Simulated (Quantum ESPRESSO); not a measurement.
CdAu:

```
CELL_PARAMETERS angstrom
3.32000 0.00000 0.00000
0.00000 3.32000 0.00000
0.00000 0.00000 3.32000
ATOMIC_POSITIONS crystal
Au 0.00000 0.00000 0.00000
Cd 0.50000 0.50000 0.50000
```

```yaml
Program: Quantum ESPRESSO 7.5
Task: single point
Functional: PBE
Potentials_or_basis: SSSP 1.3 efficiency PBE
Cutoff: 816 eV
Density_cutoff: 6531 eV
k_mesh: 8 × 8 × 8
Occupations: fermi-dirac, width 0.05 eV
Spin: no spin polarisation
```

On this cell: pressure 6.5 GPa; largest force zero by symmetry; band gap on the k mesh none (metal or under the smearing width).

The same run follows on a disturbed copy (atoms moved at random, drawn with an rms of 0.05 Å):

```
CELL_PARAMETERS angstrom
3.32000 0.00000 0.00000
0.00000 3.32000 0.00000
0.00000 0.00000 3.32000
ATOMIC_POSITIONS crystal
Au 0.01540 0.99654 0.00079
Cd 0.51629 0.51501 0.49957
```

What does the disturbed cell give?

The energy (extrapolated to zero smearing) moves by +4.3 meV/atom; pressure 6.7 GPa; largest force 0.276 eV/Å; band gap on the k mesh none (metal or under the smearing width).

Forces on the atoms (eV/Å):
```
Au   0.014  0.275 -0.019
Cd  -0.014 -0.275  0.019
```

Stress tensor (GPa, compression positive):
```
 6.77  0.02  0.00
 0.02  6.60 -0.02
 0.00 -0.02  6.77
```

Timing: of two timed runs behind this (PBE single point; inputs of 2 atoms), the shorter needed 20 s of wall time and the longer 2 min, on one thread of Arm Neoverse V2. Launch command of the longer: `OMP_NUM_THREADS=1 pw.x -in pw.in > pw.out`. The hosts were shared with other jobs.
